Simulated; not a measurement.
**Searching the electronic states of NaNbSe2**

Is NaNbSe2 magnetic at this level, in which order, and do all starts find it? Single-point runs from several starts follow. NaNbSe2 is taken in the deposited crystal structure (space group P6_3/mmc), 8 atoms in the cell. Source: COD entry 1538426, which need not be the ambient phase.

Computed with an electronic-structure code (DFT PBE+U, PAW, plane waves, scalar-relativistic; U − J = 2 eV on Nb d, unless a step's input says otherwise).

### 1 The structure to begin with

Symmetry: P6_3/mmc, No. 194, hexagonal system. Conventional cell: a = 3.476 Å, b = 3.476 Å, c = 15.366 Å, α = 90.00°, β = 90.00°, γ = 120.00°. Around Se (site symmetry 3m) lie 3 Nb at 2.61 Å and 3 Na at 2.95 Å. Nb (site symmetry -6m2) is surrounded by 6 Se at 2.61 Å. Na (site symmetry -3m) has 6 Se at 2.95 Å as nearest neighbours.

As a file:

```cif
data_structure
_symmetry_space_group_name_H-M 'P6_3/mmc'
_symmetry_Int_Tables_number 194
_cell_length_a 3.4760
_cell_length_b 3.4760
_cell_length_c 15.3660
_cell_angle_alpha 90.000
_cell_angle_beta 90.000
_cell_angle_gamma 120.000
_cell_volume 160.79
loop_
_atom_site_label
_atom_site_type_symbol
_atom_site_symmetry_multiplicity
_atom_site_Wyckoff_symbol
_atom_site_fract_x
_atom_site_fract_y
_atom_site_fract_z
_atom_site_occupancy
Se1 Se 4 f 0.33333 0.66667 0.14100 1
Nb1 Nb 2 b 0.00000 0.00000 0.25000 1
Na1 Na 2 a 0.00000 0.00000 0.00000 1
```

Labels such as Na8 number the atoms in the order of the input file.

First come: parallel moments, plain SCF; opposed moments +-, plain SCF; no spin polarisation; spin on, no moments given (the program may seed its own), plain SCF. What is tried next depends on their ends.

A plain SCF has the search for lower states switched off and ends at the first converged state. Ends within 0.2 meV/atom and 0.1 μB count as one state.

Site moments are integrals over atomic spheres and don't add up to the total.

### 2 Parallel moments, plain SCF

The input, input.yaml:

```yaml
crystal:
  lattice:
    - [3.47599814, 0.0, 0.0]
    - [-1.73799907, 3.01030269, 0.0]
    - [0.0, 0.0, 15.366]
  atoms:
    - { symbol: Se, position: [0.33333333, 0.66666667, 0.141] }
    - { symbol: Se, position: [0.66666667, 0.33333333, 0.641] }
    - { symbol: Se, position: [0.33333333, 0.66666667, 0.359] }
    - { symbol: Se, position: [0.66666667, 0.33333333, 0.859] }
    - { symbol: Nb, position: [0.0, 0.0, 0.25], spin: 1.0 }
    - { symbol: Nb, position: [0.0, 0.0, 0.75], spin: 1.0 }
    - { symbol: Na, position: [0.0, 0.0, 0.0] }
    - { symbol: Na, position: [0.0, 0.0, 0.5] }
magnetization:
  spin_polarized: true
hamiltonian:
  xc: pbe
  pseudopotentials: { kind: paw }
  hubbard: { sites: [{ species: Nb, l: d, u_eff: 2.0 }] }
basis:
  ecutwfc: 420
kpoints:
  mp_grid: { grid: [6, 6, 2] }
scf:
  occupations: { method: gaussian, width: 0.05 }
  lower_state_search: "off"
output:
  forces: true
  stress: true
```

The log of the run (excerpt; [...] marks lines left out):

```text
Se: projections on atomic orbitals take those of the free atom [Ar] 3d10 4s2 4p4, of charge +0.00 (hamiltonian.pseudopotentials.projection_atoms); the dataset's partial waves leave at most 2.3e-6 of an orbital's norm unspanned inside its sphere
Nb: projections on atomic orbitals take those of the free atom [Ar 3d10] 4s2 4p6 4d4 5s1, of charge +0.00 (hamiltonian.pseudopotentials.projection_atoms); the dataset's partial waves leave at most 4.9e-6 of an orbital's norm unspanned inside its sphere
Na: projections on atomic orbitals take those of the free atom [He] 2s2 2p6 3s1, of charge +0.00 (hamiltonian.pseudopotentials.projection_atoms); the dataset's partial waves leave at most 1.8e-8 of an orbital's norm unspanned inside its sphere
[...]
Pseudopotentials: kind: paw
Pseudopotential: Se, paw, valence charge 16, recommended cutoff 420 eV (normal), Se.paw
Pseudopotential: Nb, paw, valence charge 13, recommended cutoff 420 eV (normal), Nb.paw
Pseudopotential: Na, paw, valence charge 9, recommended cutoff 420 eV (normal), Na.paw
Functional definition: PBE
[...]
Crystal: 8 atoms, lattice volume = 160.787 Å³
Basis set: ecut = 420 eV, 3105 PW (Γ), exchange–correlation on 48×48×216 points (8 copies of the dense FFT grid, shifted against one another)
Bands: 66, of which v1, the nominal top of the filled ones, is band 54 counted from 1 (53 counted from 0)
Symmetry: 24 space group operations
Space group: P63/mmc (ITA 194), of the structure as read, at distance tolerance 5.4e-5 Å
[...]
spin-set hold released at iteration 8 (site moments contracting): the magnetisation degrees of freedom join the quasi-Newton model from the next iteration; the mixer history was flushed
[...]
SCF iter  16: F=-33956.942652 eV  HF=-33956.942652 eV  |F-HF|=5.82e-11  |Δ(HF+E_count)|=   2.18e-9  Δρ=4.32e-7 (↑3.78e-7 ↓4.32e-7)  dr2=3.99e-10  dr2_m=1.03e-10  M=-0.000 μB ∫|m|=0.000 μB  ethr=1.98e-12  ⟨swp⟩=1.0  Hψ=5144  notcnv=0
WARN: the starting moments were not kept: the SCF closed with an absolute magnetisation of 3.9e-5 μB, where they sum to 2 μB in size (2 sites). That is at most 0.1 of that sum. Measured as dr2_m measures the in/out step, that magnetisation stands 1.7e-10 eV from none, at or under the [...]
SCF converged after 16 iterations
Magnetization: -0.0000 μB (54.0000 up, 54.0000 down)
Absolute magnetization: 0.0000 μB (∫|ρ↑−ρ↓|, with the PAW one-centre terms)
Spin contamination: 0.0000 ħ² per cell (⟨S²⟩ above its minimum at these occupations)
[...]
Free energy (F): -33956.942652 eV
[...]
E sigma→0 (E₀):  -33956.942652 eV
Fermi energy:    11.395036 eV
[...]
--- Forces (eV/Å), atoms counted from 1 ---
  atom   1  Se    -0.00000000    -0.00000000    -0.13302849
  atom   2  Se    -0.00000000     0.00000000    -0.13302849
  atom   3  Se    -0.00000000    -0.00000000     0.13302849
  atom   4  Se    -0.00000000     0.00000000     0.13302849
  atom   5  Nb    -0.00000000    -0.00000000     0.00000000
  atom   6  Nb     0.00000000     0.00000000     0.00000000
  atom   7  Na     0.00000000     0.00000000     0.00000000
  atom   8  Na     0.00000000     0.00000000     0.00000000
[...]
--- Stress (GPa, compression-positive) ---
        4.681630      -0.000000       0.000000
        0.000000       4.681630       0.000000
        0.000000       0.000000      -0.040596
  P = ⅓ Tr σ = 3.1076 GPa (31.076 kbar)
Occupation matrices written to <dir>
```

Run time: 14 s. Hardware: 2 threads of an Arm CPU, shared host; peak memory 0.67 GiB.

Result: non-magnetic, a gap of 0.46 eV on the k-mesh.

### 3 Opposed moments +-, plain SCF

Edit input.yaml of step 2 so:

```diff
@@ -11,3 +11,3 @@
     - { symbol: Nb, position: [0.0, 0.0, 0.25], spin: 1.0 }
-    - { symbol: Nb, position: [0.0, 0.0, 0.75], spin: 1.0 }
+    - { symbol: Nb, position: [0.0, 0.0, 0.75], spin: -1.0 }
     - { symbol: Na, position: [0.0, 0.0, 0.0] }
```

The log of the run (excerpt; [...] marks lines left out):

```text
[... 16 lines as in an earlier run ...]
Symmetry: 12 space group operations
Space group: P-6m2 (ITA 187), of the structure as read, at distance tolerance 5.4e-5 Å
Magnetic group: BNS 194.267 (UNI 1497), of the structure as read, at distance tolerance 5.4e-5 Å
k-points: 14 of 72 (time reversal used)
[... 8 lines as in an earlier run ...]
Starting moments: Σ|m| = 2 μB on 2 of 8 sites
Starting magnetic order: antiferromagnet; an inversion exchanges its spin sublattices: spin-degenerate at every k-point
[... 2 lines as in an earlier run ...]
SCF iter   1: F=—  HF=-33960.006593 eV  |F-HF|=—  |Δ(HF+E_count)|=         —  Δρ=3.73e-2 (↑3.73e-2 ↓3.73e-2)  dr2=1.73e1  dr2_m=4.94e-1  M=0.000 μB ∫|m|=0.938 μB  β_m=0.30  ethr=3.10e-3  ⟨swp⟩=6.0  Hψ=7004  notcnv=0
[...]
[... 1 line as in an earlier run ...]
[...]
spin-set hold released at iteration 7 (site moments contracting): the magnetisation degrees of freedom join the quasi-Newton model from the next iteration; the mixer history was flushed
[...]
SCF iter  15: F=-33956.942652 eV  HF=-33956.942652 eV  |F-HF|=2.23e-9  |Δ(HF+E_count)|=   3.71e-9  Δρ=4.28e-7 (↑4.28e-7 ↓3.95e-7)  dr2=2.74e-9  dr2_m=7.11e-11  M=0.000 μB ∫|m|=0.000 μB  ethr=2.15e-12  ⟨swp⟩=1.0  Hψ=5124  notcnv=0
WARN: the starting moments were not kept: the SCF closed with an absolute magnetisation of 3.3e-5 μB, where they sum to 2 μB in size (2 sites). That is at most 0.1 of that sum. Measured as dr2_m measures the in/out step, that magnetisation stands 1.1e-10 eV from none, at or under the [...]
SCF converged after 15 iterations
Magnetization: 0.0000 μB (54.0000 up, 54.0000 down)
Absolute magnetization: 0.0000 μB (∫|ρ↑−ρ↓|, with the PAW one-centre terms)
Spin contamination: 0.0000 ħ² per cell (⟨S²⟩ above its minimum at these occupations)
[...]
Free energy (F): -33956.942652 eV
[...]
E sigma→0 (E₀):  -33956.942652 eV
Fermi energy:    11.395036 eV
[... 32 lines left out: energy terms, forces, stress ...]
Occupation matrices written to <dir>
```

Wall time 20 s (2 threads of an Arm CPU, shared host); peak memory 0.62 GiB.

Nothing new: the 15 iterations lead to the state found in step 2 (non-magnetic).

### 4 No spin polarisation

Edit input.yaml of step 3 so:

```diff
@@ -10,8 +10,6 @@
     - { symbol: Se, position: [0.66666667, 0.33333333, 0.859] }
-    - { symbol: Nb, position: [0.0, 0.0, 0.25], spin: 1.0 }
-    - { symbol: Nb, position: [0.0, 0.0, 0.75], spin: -1.0 }
+    - { symbol: Nb, position: [0.0, 0.0, 0.25] }
+    - { symbol: Nb, position: [0.0, 0.0, 0.75] }
     - { symbol: Na, position: [0.0, 0.0, 0.0] }
     - { symbol: Na, position: [0.0, 0.0, 0.5] }
-magnetization:
-  spin_polarized: true
 hamiltonian:
```

The log of the run (excerpt; [...] marks lines left out):

```text
[... 15 lines as in an earlier run ...]
Bands: 62, of which v1, the nominal top of the filled ones, is band 54 counted from 1 (53 counted from 0)
[... 10 lines as in an earlier run ...]
[...]
[... 2 lines as in an earlier run ...]
SCF iter   1: F=—  HF=-33958.635702 eV  |F-HF|=—  |Δ(HF+E_count)|=         —  Δρ=5.43e-2  dr2=4.14e0  ethr=3.10e-3  ⟨swp⟩=5.9  Hψ=3472  notcnv=0
[...]
SCF iter  10: F=-33956.942652 eV  HF=-33956.942652 eV  |F-HF|=5.33e-9  |Δ(HF+E_count)|=   1.23e-7  Δρ=1.94e-6  dr2=8.10e-9  ethr=9.26e-11  ⟨swp⟩=4.0  Hψ=2632  notcnv=0
[...]
SCF converged after 10 iterations
Free energy (F): -33956.942652 eV
[...]
E sigma→0 (E₀):  -33956.942652 eV
Fermi energy:    11.395032 eV
[... 32 lines left out: energy terms, forces, stress ...]
Occupation matrices written to <dir>
```

Run time: 4.9 s. Hardware: 2 threads of an Arm CPU, shared host; peak memory 0.57 GiB.

The run ends in the same state as step 2 (non-magnetic); it took 10 iterations.

### 5 Spin on, no moments given (the program may seed its own), plain SCF

Edit input.yaml of step 4 so:

```diff
@@ -28 +28,3 @@
   stress: true
+magnetization:
+  spin_polarized: true
```

The log of the run (excerpt; [...] marks lines left out):

```text
[... 15 lines as in an earlier run ...]
Bands: 65, of which v1, the nominal top of the filled ones, is band 54 counted from 1 (53 counted from 0)
[... 10 lines as in an earlier run ...]
[...]
[... 2 lines as in an earlier run ...]
SCF iter   1: F=—  HF=-33958.771064 eV  |F-HF|=—  |Δ(HF+E_count)|=         —  Δρ=2.73e-2 (↑2.73e-2 ↓2.73e-2)  dr2=4.71e0  dr2_m=0.00e0  M=0.000 μB ∫|m|=0.000 μB  β_m=0.30  ethr=3.10e-3  ⟨swp⟩=6.1  Hψ=3667  notcnv=0
[...]
[... 1 line as in an earlier run ...]
[...]
SCF iter  13: F=-33956.942652 eV  HF=-33956.942652 eV  |F-HF|=6.90e-9  |Δ(HF+E_count)|=   1.86e-7  Δρ=1.16e-6 (↑1.16e-6 ↓1.16e-6)  dr2=1.35e-8  dr2_m=0.00e0  M=0.000 μB ∫|m|=0.000 μB  ethr=9.26e-11  ⟨swp⟩=4.0  Hψ=2664  notcnv=0
[...]
SCF converged after 13 iterations
Magnetization: 0.0000 μB (54.0000 up, 54.0000 down)
Absolute magnetization: 0.0000 μB (∫|ρ↑−ρ↓|)
Spin contamination: 0.0000 ħ² per cell (⟨S²⟩ above its minimum at these occupations)
Per-site moments (μB) at R_I (Å): [(0.0, 1.0782588194836162), (0.0, 1.0782588194836162), (0.0, 1.0782588194836162), (0.0, 1.0782588194836162), (0.0, 1.0782588194836162), (0.0, 1.0782588194836162), (0.0, 1.2182168133789657), (0.0, 1.2182168133789657)]
Free energy (F): -33956.942652 eV
[...]
E sigma→0 (E₀):  -33956.942652 eV
Fermi energy:    11.395056 eV
[... 32 lines left out: energy terms, forces, stress ...]
Occupation matrices written to <dir>
```

It took 7.4 s on 2 threads of an Arm CPU, shared host; peak memory 0.66 GiB.

This is the state of step 2 again (non-magnetic), after 13 iterations.

(Continued in part 2 of 2.)
